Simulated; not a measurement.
**InSe: Ga on an In site**

Method: DFT PBE+D3(BJ), scalar-relativistic, plane waves, PAW. (420 eV cutoff, 2×2×2 k-mesh, shifted by half a step, Gaussian smearing of 0.02 eV, no spin polarisation)

Host crystal, relaxed:

```xyz
4
Lattice="2.0182 1.1652 8.3033 -2.0182 1.1652 8.3033 0.0000 -2.3304 8.3033" Properties=species:S:1:pos:R:3 pbc="T T T"
In    0.0000    0.0000    0.0012
In    0.0000    0.0000    2.7943
Se    0.0000    0.0000   15.3231
Se    0.0000    0.0000   20.6837
```

Supercell of 48 atoms, rows in host cell vectors: -2 1 2; -1 2 -2; 0 -3 2. Atoms relax at the host's cell, keeping the symmetry that the supercell leaves at the site. The cell is small, so energies carry finite-size errors of tenths of an eV. The host's Kohn–Sham gap is 0.30 eV. Atoms are taken from and returned to the elements' standard states.

Defect: Ga on an In site at (0.000, 0.000, 0.000) of the host cell.

**Question.** What is the formation energy of the neutral defect?

**Answer.** -0.07 eV.

**Question.** Does the neutral defect carry a moment, and how do its surroundings relax?

**Answer.** The neutral run had no spin polarisation, so a moment wasn't tested. The nearest neighbours before are 3 Se at 2.66 Å, 1 In at 2.79 Å; after relaxation the atoms near the site are 3 Se at 2.49 Å, 1 In at 2.65 Å; the largest move is 0.17 Å.

Wall time of the runs with 48 atoms in the input, where recorded: PBE+D3(BJ) single point, 58 s on 4 threads of Intel Xeon at 2.6 GHz (Ice Lake); PBE+D3(BJ) relaxation, 5.1 min on 4 threads of Intel Xeon 6975P-C (Granite Rapids). This isn't a like-for-like benchmark. The machines were shared, and the program was a development build.
